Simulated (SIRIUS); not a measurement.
# CdPbS2 under changes of volume

One of the cells (23.851 Å³/atom); the others are scaled copies at fixed shape and fractional positions:

```
Pb Cd S
1.0
     2.03929    1.17738    6.62259
    -2.03929    1.17738    6.62259
     0.00000   -2.35477    6.62259
Pb Cd S
1 1 2
Cartesian
  0.0000 0.0000 9.9339
  0.0000 0.0000 0.0000
  0.0000 0.0000 5.1402
  0.0000 0.0000 14.7275
```

The cell comes from a database or a generator and needn't be the stable form of this composition.

* Program: SIRIUS 7.12.0
* Functional: LDA
* Potentials or basis: all-electron FP-LAPW
* Cutoff: 158 eV
* Basis: apw+lo standard
* k mesh: 8 × 8 × 8
* Occupations: fermi-dirac, width 0.05 eV
* Spin: no spin polarisation

| volume (Å³/atom) | energy over the lowest point (meV/atom) | gap on the mesh (eV) |
| --- | --- | --- |
| 22.420 | 0.00 | 0.70 |
| 22.897 | 7.92 | 0.74 |
| 23.374 | 19.50 | 0.77 |
| 23.851 | 34.58 | 0.80 |
| 24.329 | 52.74 | 0.82 |
| 24.806 | 73.57 | 0.85 |
| 25.283 | ? | ? |

Task: What does the run at 25.283 Å³/atom give?

Result: Energy over the lowest point 96.89 meV/atom; gap on the mesh 0.86 eV.

Worked out: A Birch-Murnaghan fit of order 3 (a polynomial in V^(-2/3)) to the other rows has its minimum at 21.80 Å³/atom, just outside them, with B0 = V·E''(V) = 74 GPa and B' = 3.8 at fixed shape and positions, which overstates the stiffness. It gives 96.91 meV/atom at 25.283 Å³/atom, against the run's 96.89. A straight line through the other rows of the gap, of slope 1.44 eV per unit of ln V, extrapolates to 0.88 eV, against the run's 0.86.

Energies are extrapolated to zero smearing.

Caveats: spin-orbit coupling is left out, which as a rule narrows the gap of such compounds by several tenths of an eV.

A mesh can miss the band edges.

Run times: 7 timed runs behind this (LDA equation of state; inputs of 4 atoms) took 4.3 to 4.7 min of wall time each (median 4.5 min), on 2 threads of Arm Neoverse V1. The hosts were shared with other jobs.
